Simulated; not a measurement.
## Na2S: Na-23 NMR of the central transition

Cell: a Materials Project structure (computed, not necessarily an observed phase).

```cif
data_Na2S
_symmetry_space_group_name_H-M 'Pnma'
_symmetry_Int_Tables_number 62
_cell_length_a 7.0640
_cell_length_b 4.2927
_cell_length_c 8.3111
_cell_angle_alpha 90.000
_cell_angle_beta 90.000
_cell_angle_gamma 90.000
loop_
_atom_site_label
_atom_site_type_symbol
_atom_site_symmetry_multiplicity
_atom_site_Wyckoff_symbol
_atom_site_fract_x
_atom_site_fract_y
_atom_site_fract_z
Na1 Na 4 c 0.6450 0.2500 0.0729
Na2 Na 4 c 0.9790 0.7500 0.1680
S S 4 c 0.2531 0.2500 0.1123
```

One atom of each set is listed.

All values are calculated (DFT, PBE, plane waves and PAW, scalar-relativistic, 420 eV cutoff, Γ-centred 4×7×4 k-points, Fermi–Dirac smearing 0.02 eV), not measured.

Na-23 has I = 3/2 and Q = 104.0 mb (Pyykkö 2018); at 14.1 T its Larmor frequency is ν₀ = 158.9 MHz. Only the quadrupole interaction is simulated: positions count from each site's isotropic chemical shift, and J coupling is left out, as are shift anisotropy and dipolar coupling, which fast spinning averages.

Problem. Give C_Q, η, the quadrupolar product P_Q = |C_Q|(1 + η²/3)^½, the second-order isotropic shift and the breadth of the pattern (fast magic-angle spinning) for each Na site.

Solution. 

```csv
site,first shell,C_Q (MHz),η,P_Q (MHz),δ_QIS (ppm),breadth (kHz)
Na1,4 S at 2.72–2.79 Å,-1.49,0.37,1.53,-2.31,0.847
Na2,5 S at 2.85–3.24 Å; also 8 Na at 3.26–3.53 Å,1.02,0.02,1.02,-1.03,0.354
```

δ_QIS = −(ν_Q²/30ν₀²)[I(I+1) − 3/4](1 + η²/3) × 10⁶ ppm with ν_Q = 3|C_Q|/[2I(2I−1)]; it falls as 1/B₀² in ppm, and the breadth as 1/B₀ in kHz.

Hardware: 1 thread of Arm Neoverse V2 (aarch64; 32 cores open to the job, memory cap 2.5 GiB, no GPU), a shared host with a load of 0.4 a core. Wall time 33 s, CPU time 33 s, peak memory 0.72 GiB.
